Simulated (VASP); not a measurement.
Input of a VASP 6.6.1 run:

INCAR

```
PREC     = Accurate       # precision mode
ENCUT    = 520            # plane-wave cutoff, eV
EDIFF    = 1E-6           # SCF threshold, eV
ISMEAR   = 0              # smearing method
SIGMA    = 0.02           # smearing width, eV
LREAL    = False          # projectors in reciprocal space
LASPH    = True           # aspherical terms in the spheres
NELM     = 100            # most SCF steps
ALGO     = Normal         # electronic algorithm
ISIF     = 2              # what is computed and relaxed
LWAVE    = False          # write WAVECAR
LCHARG   = False          # write CHGCAR
GGA      = PS             # functional
NBANDS   = 15             # bands
```

The input KPOINTS:

```
regular mesh
0
Gamma
  6 6 6
```

POSCAR

```
CsI
1.0
    0.0000000000      3.8187950909      3.8187950909
    3.8187950909      0.0000000000      3.8187950909
    3.8187950909      3.8187950909      0.0000000000
Cs I
1 1
Direct
    0.0000000000      0.0000000000      0.0000000000
    0.5000000000      0.5000000000      0.5000000000
```

Potentials or basis: VASP PAW PBE potentials, release 64 (Cs_sv, I).

The run is started by

```bash
$ cat potpaw_PBE.64/Cs_sv/POTCAR potpaw_PBE.64/I/POTCAR > POTCAR
$ mpirun -np 1 vasp_std > vasp.out
```

(1) Estimate the band gap on the k mesh.

(2) Predict the pressure.

Answers

(1) 3.90 eV, direct.

(2) 0.0 GPa.

Caveat: the PAW data sets were made with another functional, which shifts forces and pressure a little; spin-orbit coupling is left out, which moves the levels of the heavy elements.

The PBEsol single point behind this (2 atoms in its input) needed 47 s of wall time on one MPI rank of AMD EPYC 7R43 (Zen 3). The host was shared with other jobs, which can slow a run.
